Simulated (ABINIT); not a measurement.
# InGaN2 (P3m1) in ABINIT: single point with revPBE

Aim: the single point of InGaN2 with revPBE.

All numbers are computed with ABINIT 10.8.3 (patched build); they aren't measurements. Logs are shortened: lines on timing, memory, paths and dates and some standing lists are left out, and cuts for length are marked. The log counts tension as positive stress, the text compression.

## (1) Starting point

The structure is trigonal, space group P3m1 (No. 156). The conventional cell has a = 3.399 Å, b = 3.399 Å, c = 5.552 Å, α = 90.00°, β = 90.00°, γ = 120.00°. In (site symmetry 3m) is surrounded by 4 N at 2.13 to 2.20 Å. Around Ga (site symmetry 3m) lie 4 N at 1.94 to 2.05 Å. N (site symmetry 3m) has 3 Ga at 2.05 Å and 1 In at 2.20 Å as nearest neighbours. Around N (site symmetry 3m) lie 1 Ga at 1.94 Å and 3 In at 2.13 Å.

The cell comes from a database or a generator and needn't be the stable form of this composition.

## (2) Single point, revPBE

run.abi

```
# Pseudopotentials
pp_dirpath "./"
pseudos "In.upf, Ga.upf, N.upf"

# Structure
acell 3*1.0
rprim
     6.4237237269     0.0000000000     0.0000000000
    -3.2118618634     5.5631079344     0.0000000000
     0.0000000000     0.0000000000    10.4910281199
ntypat 3
znucl 49 31 7
natom 4
typat 1 2 3 3
xred
     0.0000000000     0.0000000000     0.9984020000
     0.6666666667     0.3333333333     0.4953560000
     0.0000000000     0.0000000000     0.6022240000
     0.6666666667     0.3333333333     0.1456170000

# Plane-wave basis
ecut 40.0

# k points
kptopt 1
ngkpt 7 7 4
nshiftk 1
shiftk 0.0 0.0 0.0

# Exchange and correlation
ixc 14

# Bands and occupations
nband 22
occopt 3
tsmear 0.05 eV

# SCF cycle
nstep 100
tolvrs 1.0e-10

# Output
iomode 3
prtwf 0
prtden 0
prteig 0
prtebands 0
enunit 2
```

Potentials or basis: PseudoDojo NC SR PBE v0.4.1 standard.

The run is started by

```bash
> abinit run.abi > log 2>&1
```

run.abo:

```text
.Version 10.8.3 of ABINIT
 Symmetries : space group P3 m 1 (#156); Bravais hP (primitive hexag.)
================================================================================
 Values of the parameters that define the memory need of the present run
     intxc =       0    ionmov =       0      iscf =       7    lmnmax =       6
     lnmax =       6     mgfft =      60  mpssoang =       3    mqgrid =    3001
     natom =       4  nloc_mem =       1    nspden =       1   nspinor =       1
    nsppol =       1      nsym =       6    n1xccc =    2501    ntypat =       3
    occopt =       3   xclevel =       2
       mpw =        4556          nfft =       96000          nkpt =          28
================================================================================
================================================================================

--------------------------------------------------------------------------------
------------- Echo of variables that govern the present computation ------------
--------------------------------------------------------------------------------
 -outvars: echo values of preprocessed input variables --------
            acell      1.0000000000E+00  1.0000000000E+00  1.0000000000E+00 Bohr
              amu      1.14820000E+02  6.97230000E+01  1.40067400E+01
             ecut      4.00000000E+01 Hartree
           enunit           2
              ixc          14
         kptrlatt        7    0    0      0    7    0      0    0    4
          kptrlen      4.19641125E+01
            natom           4
            nband          22
            ngfft          40      40      60
             nkpt          28
            nstep         100
             nsym           6
           ntypat           3
           occopt           3
           prtden           0
        prtebands           0
           prteig           0
            prtwf           0
            rprim      6.4237237269E+00  0.0000000000E+00  0.0000000000E+00
                      -3.2118618634E+00  5.5631079344E+00  0.0000000000E+00
                       0.0000000000E+00  0.0000000000E+00  1.0491028120E+01
          spgroup         156
           tolvrs      1.00000000E-10
           tsmear      1.83746611E-03 Hartree
            typat      1  2  3  3
           xangst      0.0000000000E+00  0.0000000000E+00  5.5427415187E+00
                       1.6996441016E+00  9.8128997956E-01  2.7500248074E+00
                       0.0000000000E+00  0.0000000000E+00  3.3433145850E+00
                       1.6996441016E+00  9.8128997956E-01  8.0840922967E-01
            xcart      0.0000000000E+00  0.0000000000E+00  1.0474263457E+01
                       3.2118618635E+00  1.8543693115E+00  5.1967937254E+00
                       0.0000000000E+00  0.0000000000E+00  6.3179489185E+00
                       3.2118618635E+00  1.8543693115E+00  1.5276720417E+00
             xred      0.0000000000E+00  0.0000000000E+00  9.9840200000E-01
                       6.6666666667E-01  3.3333333333E-01  4.9535600000E-01
                       0.0000000000E+00  0.0000000000E+00  6.0222400000E-01
                       6.6666666667E-01  3.3333333333E-01  1.4561700000E-01
            znucl       49.00000   31.00000    7.00000

================================================================================

 chkinp: Checking input parameters for consistency.

================================================================================
== DATASET  1 ==================================================================

--- !DatasetInfo
iteration_state: {dtset: 1, }
dimensions: {natom: 4, nkpt: 28, mband: 22, nsppol: 1, nspinor: 1, nspden: 1, mpw: 4556, }
cutoff_energies: {ecut:  40.0, pawecutdg:  -1.0, }
electrons: {nelect:   3.60000000E+01, charge:   0.00000000E+00, occopt:   3.00000000E+00, tsmear:   1.83746611E-03, }
meta: {optdriver: 0, ionmov: 0, optcell: 0, iscf: 7, paral_kgb: 0, }
...

 Exchange-correlation functional for the present dataset will be:
  GGA: revPBE functional - ixc=14
  Zhang and Yang, PRL 80, 890 (1998)

 Real(R)+Recip(G) space primitive vectors, cartesian coordinates (Bohr,Bohr^-1):
 R(1)=  6.4237237  0.0000000  0.0000000  G(1)=  0.1556729  0.0898778  0.0000000
 R(2)= -3.2118619  5.5631079  0.0000000  G(2)=  0.0000000  0.1797556  0.0000000
 R(3)=  0.0000000  0.0000000 10.4910281  G(3)=  0.0000000  0.0000000  0.0953195
 Unit cell volume ucvol=  3.7490600E+02 bohr^3
 Angles (23,13,12)=  9.00000000E+01  9.00000000E+01  1.20000000E+02 degrees

 getcut: wavevector=  0.0000  0.0000  0.0000  ngfft=  40  40  60
         ecut(hartree)=     40.000   => boxcut(ratio)=   2.00881

--- Pseudopotential description ------------------------------------------------
- pspini: atom type   1  psp file is ./In.upf
12 -101130 2 -1 1964                          pspcod,pspxc,lmax,lloc,mmax
     nproj     2     2     2

- pspini: atom type   2  psp file is ./Ga.upf
12 -101130 2 -1 1902                          pspcod,pspxc,lmax,lloc,mmax
     nproj     2     2     2

- pspini: atom type   3  psp file is ./N.upf
12 -101130 1 -1 1058                          pspcod,pspxc,lmax,lloc,mmax
     nproj     2     2     0

   2.17585404E+03                                ecore*ucvol(ha*bohr**3)
--------------------------------------------------------------------------------

================================================================================

--- !BeginCycle
iteration_state: {dtset: 1, }
solver: {iscf: 7, nstep: 100, nline: 4, wfoptalg: 0, }
tolerances: {tolvrs: 1.00E-10, }
...

     iter   Etot(hartree)      deltaE(h)  residm     vres2
 ETOT  1  -158.02882934586    -1.580E+02 8.167E-01 1.284E+04
 ETOT  2  -160.67861302292    -2.650E+00 1.263E-01 2.217E+04
 ETOT  3  -163.48686312394    -2.808E+00 6.163E-02 2.517E+03
 ETOT  4  -163.57489113195    -8.803E-02 5.530E-02 1.939E+03
 ETOT  5  -163.69509195768    -1.202E-01 2.382E-02 8.611E+02
 ETOT  6  -163.72978302072    -3.469E-02 1.490E-02 4.789E+02
 ETOT  7  -163.75516070467    -2.538E-02 1.283E-02 2.363E+02
 ETOT  8  -163.77468486911    -1.952E-02 1.345E-02 2.109E+01
 ETOT  9  -163.77628890612    -1.604E-03 3.660E-03 2.109E-01
 ETOT 10  -163.77630876164    -1.986E-05 2.605E-02 3.548E-03
 ETOT 11  -163.77630916508    -4.034E-07 1.404E-02 2.286E-03
 ETOT 12  -163.77630936806    -2.030E-07 2.217E-03 7.512E-05
 ETOT 13  -163.77630937319    -5.129E-09 1.084E-03 8.329E-06
 ETOT 14  -163.77630937483    -1.639E-09 5.006E-04 7.871E-07
 ETOT 15  -163.77630937493    -1.032E-10 3.986E-04 7.143E-08
 ETOT 16  -163.77630937494    -8.640E-12 2.937E-04 4.737E-09
 ETOT 17  -163.77630937494     1.307E-12 2.319E-04 1.935E-09
 ETOT 18  -163.77630937494    -8.811E-13 1.740E-04 2.187E-11

 At SCF step   18       vres2   =  2.19E-11 < tolvrs=  1.00E-10 =>converged.

 Cartesian components of stress tensor (hartree/bohr^3)
  sigma(1 1)= -7.76472217E-05  sigma(3 2)=  0.00000000E+00
  sigma(2 2)= -7.76472218E-05  sigma(3 1)=  0.00000000E+00
  sigma(3 3)= -9.37943709E-05  sigma(2 1)= -1.38436581E-13

--- !ResultsGS
iteration_state: {dtset: 1, }
comment   : Summary of ground state results
lattice_vectors:
- [  6.4237237,   0.0000000,   0.0000000, ]
- [ -3.2118619,   5.5631079,   0.0000000, ]
- [  0.0000000,   0.0000000,  10.4910281, ]
lattice_lengths: [   6.42372,    6.42372,   10.49103, ]
lattice_angles: [ 90.000,  90.000, 120.000, ] # degrees, (23, 13, 12)
lattice_volume:   3.7490600E+02
convergence: {deltae: -8.811E-13, res2:  2.187E-11, residm:  1.740E-04, diffor: null, }
etotal    :  -1.63776309E+02
entropy   :   0.00000000E+00
fermie    :   2.08264915E-01
cartesian_stress_tensor: # hartree/bohr^3
- [ -7.76472217E-05,  -1.38436581E-13,   0.00000000E+00, ]
- [ -1.38436581E-13,  -7.76472218E-05,   0.00000000E+00, ]
- [  0.00000000E+00,   0.00000000E+00,  -9.37943709E-05, ]
pressure_GPa:   2.4428E+00
xred      :
- [  0.0000E+00,   0.0000E+00,   9.9840E-01, In]
- [  6.6667E-01,   3.3333E-01,   4.9536E-01, Ga]
- [  0.0000E+00,   0.0000E+00,   6.0222E-01,  N]
- [  6.6667E-01,   3.3333E-01,   1.4562E-01,  N]
cartesian_forces: # hartree/bohr
- [ -0.00000000E+00,  -0.00000000E+00,  -1.53738704E-03, ]
- [ -0.00000000E+00,  -0.00000000E+00,   2.05203481E-03, ]
- [ -0.00000000E+00,  -0.00000000E+00,   5.63572683E-04, ]
- [ -0.00000000E+00,  -0.00000000E+00,  -1.07822045E-03, ]
force_length_stats: {min:   5.63572683E-04, max:   2.05203481E-03, mean:   1.30780375E-03, }
...

 Integrated electronic density in atomic spheres:
 ------------------------------------------------
 Atom  Sphere_radius  Integrated_density
    1        2.00000          9.93289623
    2        2.00000         10.78850053
    3        2.00000          5.04788886
    4        2.00000          5.17136732
================================================================================

 ----iterations are completed or convergence reached----

 Mean square residual over all n,k,spin=   81.545E-08; max=  17.401E-05
 reduced coordinates (array xred) for    4 atoms
       0.000000000000      0.000000000000      0.998402000000
       0.666666666667      0.333333333333      0.495356000000
       0.000000000000      0.000000000000      0.602224000000
       0.666666666667      0.333333333333      0.145617000000
 rms dE/dt=  8.5951E-03; max dE/dt=  1.6128E-02; dE/dt below (all hartree)
    1       0.000000000000      0.000000000000      0.016128290294
    2       0.000000000000      0.000000000000     -0.021528435327
    3       0.000000000000      0.000000000000     -0.005912937268
    4       0.000000000000      0.000000000000      0.011311160691

 cartesian coordinates (angstrom) at end:
    1      0.00000000000000     0.00000000000000     5.54274151865938
    2      1.69964410156194     0.98128997956033     2.75002480735919
    3      0.00000000000000     0.00000000000000     3.34331458504002
    4      1.69964410156194     0.98128997956033     0.80840922967164

 cartesian forces (hartree/bohr) at end:
    1     -0.00000000000000    -0.00000000000000    -0.00153738704271
    2     -0.00000000000000    -0.00000000000000     0.00205203481284
    3     -0.00000000000000    -0.00000000000000     0.00056357268300
    4     -0.00000000000000    -0.00000000000000    -0.00107822045313
 frms,max,avg= 8.1927709E-04 2.0520348E-03   0.000E+00  0.000E+00  4.579E-08 h/b

 cartesian forces (eV/Angstrom) at end:
    1     -0.00000000000000    -0.00000000000000    -0.07905562030131
    2     -0.00000000000000    -0.00000000000000     0.10551987268115
    3     -0.00000000000000    -0.00000000000000     0.02898007255294
    4     -0.00000000000000    -0.00000000000000    -0.05544432493277
 frms,max,avg= 4.2128922E-02 1.0551987E-01   0.000E+00  0.000E+00  2.355E-06 e/A
 length scales=  1.000000000000  1.000000000000  1.000000000000 bohr
              =  0.529177210544  0.529177210544  0.529177210544 angstroms
 Fermi (or HOMO) energy (hartree) =   0.20826   Average Vxc (hartree)=  -0.40436
 Eigenvalues (hartree) for nkpt=  28  k points:
 kpt#   1, nband= 22, wtk=  0.00510, kpt=  0.0000  0.0000  0.0000 (reduced coord)
  -0.35238   -0.34541   -0.30504   -0.30504   -0.30223   -0.30039   -0.30039   -0.29251
  -0.29251   -0.27964   -0.27964   -0.23034   -0.03073    0.15962    0.15962    0.19060
   0.20092    0.20092    0.21366    0.32173    0.47595    0.53349
      occupation numbers for kpt#   1
   2.00000    2.00000    2.00000    2.00000    2.00000    2.00000    2.00000    2.00000
   2.00000    2.00000    2.00000    2.00000    2.00000    2.00000    2.00000    1.99987
   1.96384    1.96384    0.10078    0.00000    0.00000    0.00000
 prteigrs : prtvol=0 or 1, do not print more k-points.

 Fermi (or HOMO) energy (eV) =   5.66718   Average Vxc (eV)= -11.00321
 Eigenvalues (   eV  ) for nkpt=  28  k points:
 kpt#   1, nband= 22, wtk=  0.00510, kpt=  0.0000  0.0000  0.0000 (reduced coord)
  -9.58870   -9.39913   -8.30056   -8.30056   -8.22421   -8.17401   -8.17401   -7.95954
  -7.95954   -7.60945   -7.60945   -6.26779   -0.83610    4.34345    4.34345    5.18654
   5.46745    5.46745    5.81399    8.75458   12.95125   14.51689
 prteigrs : prtvol=0 or 1, do not print more k-points.

--- !EnergyTerms
iteration_state     : {dtset: 1, }
comment             : Components of total free energy in Hartree
kinetic             :  1.19378832941152E+02
hartree             :  3.92898484742274E+01
xc                  : -4.72765842361366E+01
Ewald energy        : -1.09068775453339E+02
psp_core            :  5.80373223434079E+00
local_psp           : -1.16415694880137E+02
non_local_psp       : -5.54876592428756E+01
internal            : -1.63776300162769E+02
'-kT*entropy'       : -9.21217418565431E-06
total_energy        : -1.63776309374943E+02
total_energy_eV     : -4.45658041234286E+03
band_energy         : -5.88631458744352E+00
...

 Cartesian components of stress tensor (hartree/bohr^3)
  sigma(1 1)= -7.76472217E-05  sigma(3 2)=  0.00000000E+00
  sigma(2 2)= -7.76472218E-05  sigma(3 1)=  0.00000000E+00
  sigma(3 3)= -9.37943709E-05  sigma(2 1)= -1.38436581E-13

-Cartesian components of stress tensor (GPa)         [Pressure=  2.4428E+00 GPa]
- sigma(1 1)= -2.28446013E+00  sigma(3 2)=  0.00000000E+00
- sigma(2 2)= -2.28446014E+00  sigma(3 1)=  0.00000000E+00
- sigma(3 3)= -2.75952567E+00  sigma(2 1)= -4.07294483E-09

== END DATASET(S) ==============================================================
================================================================================

 -outvars: echo values of variables after computation  --------
            acell      1.0000000000E+00  1.0000000000E+00  1.0000000000E+00 Bohr
           etotal     -1.6377630937E+02
            fcart     -0.0000000000E+00 -0.0000000000E+00 -1.5373870427E-03
                      -0.0000000000E+00 -0.0000000000E+00  2.0520348128E-03
                      -0.0000000000E+00 -0.0000000000E+00  5.6357268300E-04
                      -0.0000000000E+00 -0.0000000000E+00 -1.0782204531E-03
            rprim      6.4237237269E+00  0.0000000000E+00  0.0000000000E+00
                      -3.2118618634E+00  5.5631079344E+00  0.0000000000E+00
                       0.0000000000E+00  0.0000000000E+00  1.0491028120E+01
           strten     -7.7647221704E-05 -7.7647221769E-05 -9.3794370943E-05
                       0.0000000000E+00  0.0000000000E+00 -1.3843658080E-13
           xangst      0.0000000000E+00  0.0000000000E+00  5.5427415187E+00
                       1.6996441016E+00  9.8128997956E-01  2.7500248074E+00
                       0.0000000000E+00  0.0000000000E+00  3.3433145850E+00
                       1.6996441016E+00  9.8128997956E-01  8.0840922967E-01
             xred      0.0000000000E+00  0.0000000000E+00  9.9840200000E-01
                       6.6666666667E-01  3.3333333333E-01  4.9535600000E-01
                       0.0000000000E+00  0.0000000000E+00  6.0222400000E-01
                       6.6666666667E-01  3.3333333333E-01  1.4561700000E-01
 Calculation completed.
```

It took 1.7 min on 1 thread of Intel Xeon 6975P-C (Granite Rapids), shared host; peak memory 0.12 GiB.

Results:

```yaml
Free_energy: -4456.5804 eV
Pressure: 2.4 GPa
Largest_force: 0.106 eV/Å
Band_gap_on_the_k_mesh: 0.35 eV, direct
Valence_electrons_inside_the_program's_atomic_spheres: In 9.93; Ga 10.79; N 5.05, 5.17
```

Forces in eV/Å, atoms in the order of the input:
```
In   0.000  0.000 -0.079
Ga   0.000  0.000  0.106
N    0.000  0.000  0.029
N    0.000  0.000 -0.055
```

Caveat: the potentials were made for another functional, which shifts forces and pressure; spin-orbit coupling is left out, which moves the levels of the heavy elements. revPBE gaps usually lie below the measured ones, often by a third to a half.
